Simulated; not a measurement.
**Ge: two-dimensional strain map**

These are results of DFT PBE, scalar-relativistic, plane waves, PAW, not measurements. Settings: plane waves to 420 eV, k-mesh 18×18×18 (Γ-centred), Gaussian smearing 0.15 eV. No spin polarisation. Energies are free energies at this smearing, counted from the undisturbed cell; pressure is positive in compression.

The undisturbed cell (relaxed at this level):

```
Ge
1.0
     0.00000    2.88053    2.88053
     2.88053    0.00000    2.88053
     2.88053    2.88053    0.00000
Ge
2
Direct
  0.50000 0.50000 0.50000
  0.75000 0.75000 0.75000
```

The cell is strained by p along both x and y and by q along z, fractional coordinates fixed. Points are written (p, q).

Energy above the undisturbed cell in meV/atom (a dash: not computed):

```
 p \ q  -0.030  -0.015  0.000  0.015  0.030
-0.030    40.2    28.3   20.6   17.0   17.3
 0.000     7.2       –    0.0      –    6.7
 0.030    14.6       –   17.2      –   31.6
```

Pressure in GPa:

| p \ q | -0.030 | -0.015 | 0.000 | 0.015 | 0.030 |
| --- | --- | --- | --- | --- | --- |
| -0.030 | 6.7 | 5.4 | 4.2 | 3.0 | 2.0 |
| 0.000 | 1.9 | – | 0.0 | – | -1.6 |
| 0.030 | -1.6 | – | -3.0 | – | -4.2 |

Gap on the k-mesh in eV:

| p \ q | -0.030 | -0.015 | 0.000 | 0.015 | 0.030 |
| --- | --- | --- | --- | --- | --- |
| -0.030 | 0.30 | 0.19 | 0.00 | 0.00 | 0.00 |
| 0.000 | 0.10 | – | 0.00 | – | 0.00 |
| 0.030 | 0.00 | – | 0.00 | – | 0.00 |

Cost: 11 runs of about 7.9 core-minutes in all, on Intel Xeon Processor @ 2.50GHz (Skylake/Cascade Lake) (shared hosts).